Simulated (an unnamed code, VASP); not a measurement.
## SnSe in VASP and in the unnamed code

```
CELL_PARAMETERS angstrom
0.00000 3.01000 3.01000
3.01000 0.00000 3.01000
3.01000 3.01000 0.00000
ATOMIC_POSITIONS crystal
Sn 0.00000 0.00000 0.00000
Se 0.50000 0.50000 0.50000
```

Measurements of this composition are mostly on another form, of space group No. 62.

Alike in both runs: task relaxation of cell and atoms; functional r2SCAN; k mesh 8 × 8 × 8; no spin polarisation.

|  | VASP | unnamed code |
| --- | --- | --- |
| version | VASP 6.6.1 | unnamed code |
| potentials or method | VASP PAW PBE potentials, release 64 (Sn_d, Se) | plane waves, PAW |
| plane-wave cutoff (eV) | 600 | 500 |
| occupations | gaussian, width 0.01 eV | fixed |
| valence electrons in the cell | 20 | 30 |

|  | VASP | unnamed code | unnamed code less VASP |
| --- | --- | --- | --- |
| gap on the k mesh at the Fermi level, each at its own relaxed structure (eV) | 0.47 | 0.47 | +0.005 |
| relaxed volume (Å³/atom) | 27.20 | 27.17 | -0.028 |
| relaxed cell length with the largest relative difference (Å) | 4.253 | 4.251 | -0.0015 |

The two sets of potentials don't hold the same shells in valence. The unnamed code warned: «stress_scf_threshold_loose».

Caveats: the PAW data sets were made with another functional, which shifts forces and pressure a little (VASP); spin-orbit coupling is left out, which moves the levels of the heavy elements.
